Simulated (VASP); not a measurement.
Wanted: the native input for a VASP 6.6.1 run.

- Task: single point
- Functional: PBE
- Potentials or basis: VASP PAW PBE potentials, release 64 (P, B)
- Cutoff: 520 eV
- k mesh: 10 × 10 × 5
- Occupations: fermi-dirac, width 0.05 eV
- Spin: no spin polarisation
- Further INCAR settings: ALGO = Normal; EDIFF = 1e-07; NBANDS = 16

The structure of BP lies in POSCAR:

```
BP
1.0
    3.1883156361      0.0000000000      0.0000000000
   -1.5941578181      2.7611623362      0.0000000000
    0.0000000000      0.0000000000      5.2900735300
P B
2 2
Direct
    0.3240240000      0.6627200000      0.3748500000
    0.6634820000      0.3370210000      0.8802590000
    0.3293660000      0.6654970000      0.0073160000
    0.6718920000      0.3344660000      0.5003800000
```

The cell comes from a database or a generator and needn't be the stable form of this composition.

The cell isn't the ideal one: atoms moved at random, drawn with an rms of 0.05 Å.

These files were run (other wordings do the same):

INCAR

```
SYSTEM = BP
ALGO     = Normal         ! electronic algorithm
EDIFF    = 1E-7           ! SCF threshold, eV
ENCUT    = 520            ! plane-wave cutoff, eV
GGA      = PE             ! functional
ISIF     = 2              ! what is computed and relaxed
ISMEAR   = -1             ! smearing method
LASPH    = .TRUE.         ! aspherical terms in the spheres
LCHARG   = .TRUE.         ! write CHGCAR
LELF     = .TRUE.         ! ELF
LREAL    = .FALSE.        ! projectors in reciprocal space
LVHAR    = .TRUE.       
LWAVE    = .FALSE.        ! write WAVECAR
NBANDS   = 16             ! bands
NELM     = 80             ! most SCF steps
PREC     = Accurate       ! precision mode
SIGMA    = 0.05           ! smearing width, eV
```

KPOINTS

```
k-points
0
G
  10 10 5
  0 0 0
```

Potentials or basis: VASP PAW PBE potentials, release 64 (P, B).

The run is started by

```sh
$ cat potpaw_PBE.64/P/POTCAR potpaw_PBE.64/B/POTCAR > POTCAR
$ mpirun -np 1 vasp_std > vasp.out
```

It gave:

```yaml
Pressure: 1.6 GPa
Largest_force: 0.892 eV/Å
Band_gap_on_the_k_mesh: 0.98 eV, indirect (least direct gap 2.46 eV)
```

Caveat: an odd mesh through Γ misses points on the zone boundary, where band edges often lie.

Wall time 4 min on 1 thread of Intel(R) Xeon(R) Platinum 8488C (Sapphire Rapids), with other jobs on the host, peak memory 0.27 GiB.
